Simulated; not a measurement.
**Rb2MoO4 and a variant**

Base: a COD entry whose atoms were relaxed with PBE, the cell held.

```xyz
14
Lattice="6.4105 -3.1265 0.0000 6.4105 3.1265 0.0000 -3.3933 0.0000 7.0698" Properties=species:S:1:pos:R:3 pbc="T T T"
Rb    5.7515    0.0000    1.6924
Rb    3.6761    0.0000    5.3774
Rb    9.9575    0.0000    1.7962
Rb   -0.5299    0.0000    5.2736
Mo    1.4835    0.0000    1.5799
Mo    7.9441    0.0000    5.4899
O     2.9163    0.0000    2.6429
O     6.5114    0.0000    4.4269
O    -0.0366    0.0000    2.5096
O     9.4642    0.0000    4.5602
O     7.9678   -1.6744    0.5572
O     1.4598   -1.6744    6.5126
O     1.4598    1.6744    6.5126
O     7.9678    1.6744    0.5572
```

Atom numbers follow the list; atoms alike are taken as one site, whose name carries the number of the first.

Method: Kohn–Sham DFT, PBE, plane waves and PAW, scalar-relativistic, 420 eV cutoff, Γ-centred 4×4×3 k-points, Fermi–Dirac smearing 0.02 eV.

Gradients in 10²¹ V/m²:

```tsv
site	atoms	V_zz base	η base	V_zz variant	η variant
Rb1	1, 2	-3.27	0.44	-3.04	0.52
Rb3	3, 4	3.61	0.97	-3.57	0.98
Mo	5, 6	-2.57	0.60	-2.32	0.30
O7	7, 8	1.27	0.33	1.32	0.37
O9	9, 10	1.27	0.54	1.30	0.57
O11	11, 12, 13, 14	1.29	0.84	1.37	0.73
```

(1) Which change was made?
A. volume scaled by 0.97, ions at fixed fractional positions
B. atom 14 (O) moved by 0.10 Å along (0.000, 0.000, 0.100) Å
C. volume scaled by 1.01, ions at fixed fractional positions
D. z stretched by 1 %, ions at fixed fractional positions

## Answers

(1) D. The largest change of V_zz along a kept axis is on Mo, from -2.57 to -2.32. In per cent, |V_zz| changes by -7 on Rb, -10 on Mo, +2 to +6 on O (all sites that start above 0.5, bar those whose gradient vanishes or changes sign or whose main axis turns by over 40°). Where |V_zz| stays above 0.1 and the axes keep their order, η moves most on Mo, from 0.60 to 0.30. On Rb3 the largest principal value lies along another axis in the second run, so the two V_zz can't be compared directly.

Without spin–orbit coupling (the program notes it for Mo and Rb) the gradients can shift by some per cent, and by up to a factor of two, as the program warns.

Timing: 5 timed runs behind this (inputs of 14 atoms) took 32 s to 2 min of wall time each (median 32 s), on one thread of Arm Neoverse V1. Launch command: `dft run input.yaml --threads 1 --pin off --max-ram 3072MiB --backend cpu --events-out ev --progress --plain --runs-dir out`. The hosts were shared, and the program was a development build.
